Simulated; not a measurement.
Suppose TiAl₂ takes space group P-6m2 (No. 187), with Ti on 1b; Al on 1d and 1e.

Method: DFT PBE, scalar-relativistic, plane waves, PAW. Cutoff 420 eV, Γ-centred mesh, Gaussian smearing, collinear spin.

Energies over the elements count from the elements' standard structures at the same level, with no fitted energy shifts.

Question: Which cell and coordinates does it relax to?

Answer:

Space group P-6m2 (No. 187). a = 4.543 Å, b = 4.543 Å, c = 2.824 Å, α = 90.00°, β = 90.00°, γ = 120.00°
```
atom  site  symmetry       x       y       z
  Ti    1b      -6m2  0.0000  0.0000  0.5000
  Al    1d      -6m2  0.3333  0.6667  0.5000
  Al    1e      -6m2  0.6667  0.3333  0.0000
```

Ti has 3 Al at 2.62 Å, 2 Ti at 2.82 Å and 6 Al at 2.98 Å; around Al on its first site lie 3 Ti at 2.62 Å and 8 Al at 2.82–2.98 Å; Al on its second site is surrounded by 8 Al at 2.82–2.98 Å and 6 Ti at 2.98 Å. Another local minimum with the same sites may exist.

Question: Where does its energy lie, and is it a metal?

Answer: The energy over the elements is +0.04 eV/atom and the gap on the 12×12×16 mesh of the 3-atom cell is 0 eV (a metal). The net moment per atom is 0.33 μB. The moment by site is Ti 0.6 μB. A positive value: parting into the elements would lower its energy.

The last run used collinear spin and Gaussian smearing of 0.10 eV. For metals, differences of a few meV/atom aren't resolved. Another magnetic order may lie lower. Symmetry constrained the relaxation, so the result can be a saddle point. Another cell of TiAl2 relaxed alike but without spin, in Cmmm (a cell as deposited in COD), lies 0.46 eV/atom lower, so this cell isn't the stable form at this level. Site moments count only spheres around the atoms; the net moment includes the space between them.

Wall-clock times, where recorded: PBE single point (2 runs, 3 atoms), 1.7 to 8.6 s each; PBE cell relaxation (4 runs, 3 to 6 atoms), 13 s to 2.4 min each. They ran on one thread of Arm Neoverse V1. Launch command: `dft run input.yaml --threads 1 --pin off --max-ram 2560MiB --backend cpu --events-out ev --progress --plain --runs-dir out`. Each time covers all that its run computed. The hosts were shared with other jobs. The program was a development build.
